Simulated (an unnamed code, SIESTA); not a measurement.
Given: the input of a run of the unnamed code on BiTe3. Atoms were shifted at random by some hundredths of an Å from the given cell, which wasn't relaxed again for these runs. The cell comes from a database or a generator and needn't be the stable form of this composition.

The input input.yaml:

```yaml
crystal:
  lattice:
    - [2.1583991894, 1.246152353, 8.2915284248]
    - [-2.1583991894, 1.246152353, 8.2915284248]
    - [0.0, -2.492304706, 8.2915284248]
  atoms:
    - { symbol: Bi, position: [0.599547, 0.61744, 0.60322] }
    - { symbol: Te, position: [0.211117, 0.186102, 0.188857] }
    - { symbol: Te, position: [0.015385, 0.025522, 0.027294] }
    - { symbol: Te, position: [0.769831, 0.774151, 0.791071] }
kpoints:
  mp_grid: { grid: [7, 7, 7] }
scf:
  occupations: { method: fermi_dirac, width: 0.05 }
hamiltonian:
  xc: pbesol
  pseudopotentials: { kind: all_electron, lapw: { basis_error: 0.001 } }
output:
  forces: true
  stress: true
  eigenvalues: true
  populations: true
```

Potentials or basis: all-electron LAPW, scalar-relativistic.

The run is started by

```bash
$ dft run input.yaml --threads 2 --pin off --max-ram 8192MiB --backend cpu --events-out ev --progress --plain --runs-dir out
```

**Question.** What does the same run look like in SIESTA 5.4.2? Potentials or basis there: files PseudoDojo sr-pbesol-0.4.1-standard, DZP (energy shift 0.003 Ry; two zetas on semicore shells).

**Answer.** As run (cutoffs and basis follow the program's own potentials, and thresholds, step limits or extra output files can differ):

BiTe3.fdf

```
SystemName                      BiTe3
SystemLabel                     BiTe3
NumberOfSpecies                 2
NumberOfAtoms                   4
%block ChemicalSpeciesLabel
  1  83 Bi
  2  52 Te
%endblock ChemicalSpeciesLabel

LatticeConstant                 1.0 Ang
%block LatticeVectors
     2.1583991894     1.2461523530     8.2915284248
    -2.1583991894     1.2461523530     8.2915284248
     0.0000000000    -2.4923047060     8.2915284248
%endblock LatticeVectors
AtomicCoordinatesFormat         Fractional
%block AtomicCoordinatesAndAtomicSpecies
     0.5995470000     0.6174400000     0.6032200000  1  Bi
     0.2111170000     0.1861020000     0.1888570000  2  Te
     0.0153850000     0.0255220000     0.0272940000  2  Te
     0.7698310000     0.7741510000     0.7910710000  2  Te
%endblock AtomicCoordinatesAndAtomicSpecies

%block kgrid.MonkhorstPack
    7   0   0  0.0
    0   7   0  0.0
    0   0   7  0.0
%endblock kgrid.MonkhorstPack
XC.Functional                   GGA
XC.Authors                      PBEsol
PAO.BasisSize                   DZP
PAO.EnergyShift                 0.003 Ry
Mesh.Cutoff                     500 Ry
OccupationFunction              FD
ElectronicTemperature           0.05 eV
MaxSCFIterations                120
SCF.MustConverge                false
SCF.Mixer.Method                Pulay
SCF.Mixer.Weight                0.25
SCF.Mixer.History               8
SCF.DM.Tolerance                5.0e-05
SCF.H.Tolerance                 1.0e-03 eV
WriteForces                     true
Charge.Mulliken                 end
%block PAO.Basis
  Bi 4
  n=6 0 2
    5.772 0.000
  n=6 1 2
    8.065 0.000
  n=5 2 2
    3.889 0.000
  n=6 2 1
    8.065
  Te 4
  n=5 0 2
    5.613 0.000
  n=5 1 2
    7.253 0.000
  n=4 2 2
    3.260 0.000
  n=5 2 1
    7.253
%endblock PAO.Basis
```

Potentials or basis: PseudoDojo 0.4 standard (PBEsol files), converted to PSML, two zetas on semicore shells, DZP (energy shift 0.003 Ry; two zetas on semicore shells).

Launch:

```bash
$ siesta < BiTe3.fdf > BiTe3.out 2>&1
```

Both were run:

|  | unnamed code | SIESTA |
| --- | --- | --- |
| Pressure | -2.4 GPa | -1.5 GPa |

Where the unnamed code's input types no cutoff or centring, it takes its own default and a Γ-centred mesh.

Pressure is positive in compression.

Wall-clock times with 4 atoms in the input: PBEsol single point in the unnamed code, 4.8 min on 2 threads of Arm Neoverse V1. The hosts were shared, so the times are rough. The unnamed code was a development build.
